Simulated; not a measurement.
**CuF2 under changes of volume**

One of the cells (16.882 Å³/atom); the others are scaled copies at fixed shape and fractional positions:

```xyz
3
Lattice="3.7470 0.0000 0.0000 0.0000 3.7470 0.0000 0.0000 0.0000 3.6073" Properties=species:S:1:pos:R:3 pbc="T T T"
Cu    0.0000    0.0000    0.0000
F     0.0000    1.8735    0.0000
F     1.8735    0.0000    0.0000
```

The cell comes from a database or a generator and needn't be the stable form of this composition.

| Property | Result |
| --- | --- |
| Program | unnamed code |
| Functional | r2SCAN |
| Potentials or basis | built-in PAW |
| Cutoff | 500 eV (not typed: the program's choice for these potentials) |
| k mesh | 7 × 7 × 7 |
| Occupations | fermi-dirac, width 0.05 eV |
| Spin | no spin polarisation |

```tsv
volume (Å³/atom)	energy over the lowest point (meV/atom)	pressure (GPa)
15.869	?	?
16.207	0.00	-0.3
16.545	2.37	-1.9
16.882	7.85	-3.3
17.220	16.09	-4.5
17.558	26.77	-5.6
17.895	39.64	-6.6
```

What does the run at 15.869 Å³/atom give?

Energy over the lowest point 1.13 meV/atom; pressure 1.5 GPa.

Worked out: A Birch-Murnaghan fit of order 3 (a polynomial in V^(-2/3)) to the other rows has its minimum at 16.14 Å³/atom, just outside them, with B0 = V·E''(V) = 81 GPa and B' = 4.5 at fixed shape and positions, which overstates the stiffness. It gives 1.09 meV/atom at 15.869 Å³/atom, against the run's 1.13, and -dE/dV = 1.4 GPa, against 1.5.

Energies are extrapolated to zero smearing.

Caveats: an odd number of electrons without spin polarisation forces a metal; a magnetic or distorted state may lie lower; the run has no spin polarisation; the PAW data sets come from PBE, with cores solved anew for the run's functional, which leaves a small shift of forces and pressure.

Timing: 7 timed runs behind this (r2SCAN single point; inputs of 3 atoms) needed 3.1 to 3.9 s of wall time each (median 3.3 s), on 2 threads of AMD EPYC 7R43 (Zen 3). Launch command: `dft run input.yaml --threads 2 --pin off --max-ram 5632MiB --backend cpu --events-out ev --progress --plain --runs-dir out`. The hosts were shared, and the program was a development build.
